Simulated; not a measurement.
LaSe:

```
CELL_PARAMETERS angstrom
0.00000 3.03000 3.03000
3.03000 0.00000 3.03000
3.03000 3.03000 0.00000
ATOMIC_POSITIONS crystal
La 0.00000 0.00000 0.00000
Se 0.50000 0.50000 0.50000
```

- Program: an electronic-structure code
- Task: relaxation of cell and atoms
- Functional: PBEsol
- Dispersion: D3(BJ)
- Potentials or basis: built-in PAW
- Cutoff: 420 eV (not typed: the program's choice for these potentials)
- k mesh: 8 × 8 × 8
- Occupations: fermi-dirac, width 0.05 eV
- Spin: no spin polarisation

At the start: volume 27.82 Å³/atom.

Task: Where does the relaxation end?

Result: It ends after 5 steps and the volume is 26.30 Å³/atom (-5.4 %); space group Fm-3m (No. 225, to 0.05 Å).

Step by step:
```csv
step,energy change (eV),largest force (eV/Å),volume (Å³)
1,0.0000,0.0000,55.64
2,-0.0411,0.0000,52.94
3,-0.0416,0.0000,52.57
4,-0.0416,0.0000,52.61
5,-0.0415,0.0000,52.61
```

Final structure:
```
CELL_PARAMETERS angstrom
0.00000 2.97399 2.97399
2.97399 0.00000 2.97399
2.97399 2.97399 0.00000
ATOMIC_POSITIONS crystal
La 0.00000 0.00000 0.00000
Se 0.50000 0.50000 0.50000
```

Caveat: the plane-wave basis is chosen anew once the cell has moved, so the energies of steps on either side of that aren't comparable; the PAW data sets come from PBE, with cores solved anew for the run's functional, which leaves a small shift of forces and pressure.

The PBEsol+D3(BJ) cell relaxation behind this (2 atoms in its input) took 4.7 s of wall time on 2 threads of Arm Neoverse V2, with a peak memory of 0.35 GiB. Launch command: `dft run input.yaml --threads 2 --pin off --max-ram 5632MiB --backend cpu --events-out ev --progress --plain --runs-dir out`. The host was shared with other jobs. The program was a development build.
